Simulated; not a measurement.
Level of theory: DFT PBE, scalar-relativistic, plane waves, PAW. Cutoff 420 eV, Γ-centred meshes of about 0.25 Å⁻¹ or finer for metals and 0.3 Å⁻¹ for insulators (2π included), Gaussian smearing. No spin polarisation.

A is a structure of BaGa₂H₂ on record, a cell as deposited in COD. B is the lowest cell that a search over 32 trial structures found without seeing A, relaxed at this level.

A.

Space group P-3m1 (No. 164). a = 4.529 Å, b = 4.529 Å, c = 4.899 Å, α = 90.00°, β = 90.00°, γ = 120.00°
| atom | site | symmetry | x | y | z |
| --- | --- | --- | --- | --- | --- |
| Ba | 1a | -3m. | 0.0000 | 0.0000 | 0.0000 |
| Ga | 2d | 3m. | 0.3333 | 0.6667 | 0.4680 |
| H | 2d | 3m. | 0.3333 | 0.6667 | 0.1232 |

B.

Space group P-3m1 (No. 164). a = 4.553 Å, b = 4.553 Å, c = 4.943 Å, α = 90.00°, β = 90.00°, γ = 120.00°
```json
{"atom": "Ba", "site": "1b", "symmetry": "-3m.", "x": "0.0000", "y": "0.0000", "z": "0.5000"}
{"atom": "Ga", "site": "2d", "symmetry": "3m.", "x": "0.6667", "y": "0.3333", "z": "0.0299"}
{"atom": "H", "site": "2d", "symmetry": "3m.", "x": "0.6667", "y": "0.3333", "z": "0.3740"}
```

Question: Relax A in the same way. Is it the structure of B, and which is lower?

Answer: A relaxes into the same structure; its volume changes by 2.0 % to 17.75 Å³/atom. The two are level, and the search found it.

Some candidate types were left out of the draw beforehand, so a known form may be missing.

Timing: 3 of the runs behind this (PBE cell relaxation; inputs of 5 atoms) took 62 to 63 s of wall time each, on one thread of Arm Neoverse V2. Launch command: `dft run input.yaml --threads 1 --pin off --max-ram 2560MiB --backend cpu --events-out ev --progress --plain --runs-dir out`. The hosts were shared with other jobs. The program was a development build.
